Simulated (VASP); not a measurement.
Runs of VASP 6.6.1 on Cu3Pd. The structure is cubic, space group Pm-3m (No. 221). The conventional cell has a = 3.616 Å, b = 3.616 Å, c = 3.616 Å, α = 90.00°, β = 90.00°, γ = 90.00°. Cu (site symmetry 4/mmm) is surrounded by 8 Cu at 2.56 Å and 4 Pd at 2.56 Å. Pd (site symmetry m-3m) is surrounded by 12 Cu at 2.56 Å. 

```tsv
task	level	potentials or basis	cell	cutoff (eV)	gap on the mesh (eV)	pressure (GPa)	relaxed volume (Å³/atom)
band structure	LDA	VASP PAW LDA potentials, release 64 (Cu, Pd)	Pm-3m, 11.82 Å³/atom	520	-	0.0	-
relaxation of cell and atoms	PBE	VASP PAW PBE potentials, release 64 (Cu, Pd)	relaxed	600	none	0.1	(a)
band structure	PBE	VASP PAW PBE potentials, release 64 (Cu, Pd)	Pm-3m, 12.89 Å³/atom	520	-	-0.1	-
relaxation of cell and atoms	LDA	VASP PAW LDA potentials, release 64 (Cu, Pd)	relaxed	600	none	-0.1	11.82
```

Alike in all rows: no spin polarisation; k mesh 10 × 10 × 10; smearing methfessel-paxton 0.1 eV.

Q: Estimate the missing entries.

A: (a) 12.89.

A k mesh can miss the band edges, and the runs leave out spin-orbit coupling on Pd.

A gap of «none» marks a metal or a gap under the smearing width.

Timing: 4 timed runs behind this (inputs of 4 atoms) needed 78 s to 3.2 min of wall time each, on one MPI rank of Intel Xeon 6975P-C (Granite Rapids) or Intel Xeon Platinum 8259CL (Skylake/Cascade Lake). The hosts were shared, so the times are rough.
